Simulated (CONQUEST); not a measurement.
**YSe under changes of volume**

One of the cells (22.722 Å³/atom); the others are scaled copies at fixed shape and fractional positions:

```
CELL_PARAMETERS angstrom
4.00556 0.00000 0.00000
0.00000 4.00556 0.00000
0.00000 0.00000 5.66472
ATOMIC_POSITIONS crystal
Y 0.00000 0.00000 0.50000
Y 0.50000 0.50000 0.00000
Se 0.00000 0.00000 0.00000
Se 0.50000 0.50000 0.50000
```

| Property | Result |
| --- | --- |
| Program | CONQUEST 1.3 |
| Functional | PBE |
| Potentials or basis | PseudoDojo NC PBE, DZP, grid of 40 × 40 × 60 points |
| k mesh | 7 × 7 × 5 |
| Occupations | fermi-dirac, width 0.05 eV |
| Spin | no spin polarisation |

| volume (Å³/atom) | energy over the lowest point (meV/atom) | pressure (GPa) |
| --- | --- | --- |
| 21.795 | ? | ? |
| 22.258 | 45.16 | 8.3 |
| 22.722 | 25.03 | 5.7 |
| 24.113 | 0.00 | 0.5 |
| 24.577 | 0.94 | -1.1 |

Task: What does the run at 21.795 Å³/atom give?

Result: Energy over the lowest point 72.15 meV/atom; pressure 10.2 GPa.

Worked out: A Birch-Murnaghan fit of order 2 (a polynomial in V^(-2/3)) to the other rows has its minimum at 24.21 Å³/atom with B0 = V·E''(V) = 80 GPa. It gives 71.56 meV/atom at 21.795 Å³/atom, against the run's 72.15, and -dE/dV = 10.4 GPa, against 10.2.

Energies are extrapolated to zero smearing.

Caveats: the basis of atomic orbitals isn't converged, which shifts pressures, moduli and gaps; the run breaks the cell's symmetry a little.

Cost: 5 timed runs behind this (PBE equation of state) needed 73 to 79 s of wall time each (median 78 s), on one thread of Intel Xeon Platinum 8488C (Sapphire Rapids). Launch command: `Conquest`. The hosts were shared, so the times are rough.
